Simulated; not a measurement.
# InAs, space group P6_3mc: an optical spectrum

With the program, Python API.

Run as a notebook:

In [1]:
```python
import dft as az
import matplotlib.pyplot as plt
import numpy as np

lattice = az.Lattice.of(
    (4.3113997, 0.0, 0.0),
    (-2.15569985, 3.73378167, 0.0),
    (0.0, 0.0, 7.08878558),
)
sites = [
    ("In", (2 / 3, 1 / 3, 0.50058814)),
    ("In", (1 / 3, 2 / 3, 0.0005881)),
    ("As", (2 / 3, 1 / 3, 0.87491186)),
    ("As", (1 / 3, 2 / 3, 0.37491186)),
]
system = az.Crystal(lattice=lattice)
for symbol, position in sites:
    system = system.atom(symbol, position)
```

In [2]:
```python
[site.symbol for site in system.resolved().sites]
```
Out [2]:
```text
['In', 'In', 'As', 'As']
```

In [3]:
```python
model = (
    system.calculation()
    .functional("r2scan")
    .pseudopotentials("paw")
    .kpoints(6, 6, 4)
    .occupations("Fixed")
    .optics(energy_step=0.05, nscf_kmesh=(6, 6, 4), broadening_width=0.3, spectra_wanted_up_to=10)
)
result = model.run(threads=1, pin="off")
spectra = result.optics()
energy, filling = np.asarray(spectra.photon_energy_ev), spectra.band_filling
gapped = filling.kind == "insulating"
eps1 = np.asarray(filling.eps1 if gapped else filling.eps1_interband)[:3].mean(axis=0)
eps2 = np.asarray(filling.eps2 if gapped else filling.eps2_interband)[:3].mean(axis=0)
print("filling:", filling.kind, "- valid up to", round(spectra.valid_up_to_ev, 2), "eV,", spectra.n_bands, "bands")
top = min(12, spectra.valid_up_to_ev)
# mean of xx, yy and zz; between bands only where the bands are partly filled
shown = energy <= top
plt.figure(figsize=(4.8, 3.2))
plt.plot(energy[shown], eps1[shown], label="eps1")
plt.plot(energy[shown], eps2[shown], label="eps2")
plt.xlabel("photon energy (eV)")
plt.legend()
plt.tight_layout()
plt.savefig("optics.png", dpi=100)
peak = int(np.argmax(np.where(shown & (energy > 0.3), eps2, 0)))
print(f"strongest absorption at {energy[peak]:.2f} eV, eps2 = {eps2[peak]:.2f}")
if gapped:
    print("eps_inf, bands beyond those summed included:", np.round(filling.eps_inf[:3], 3))
print("f-sum electrons:", np.round(filling.get("f_sum_n_eff"), 3))
```
```text
DeckWarning: basis.ecutwfc = 500 eV, auto-derived from the records' recommended cutoffs: set by In (their level for a meta-GGA)
filling: insulating - valid up to 17.96 eV, 55 bands
strongest absorption at 3.60 eV, eps2 = 17.39
eps_inf, bands beyond those summed included: [13.61  13.61  13.132]
f-sum electrons: [21.942 21.942 21.932]
```

Averages over directions belong to no single polarisation, least of all in layered crystals. This cell is a computed structure, which may not be the phase found in nature. Warnings are shown shortened and without file and line. Independent-particle spectra on Kohn-Sham bands hold no excitons, and semilocal gaps are too small. Run time: 16 min on 1 thread of Arm Neoverse N1, with other jobs on the host, peak memory 1.1 GiB.
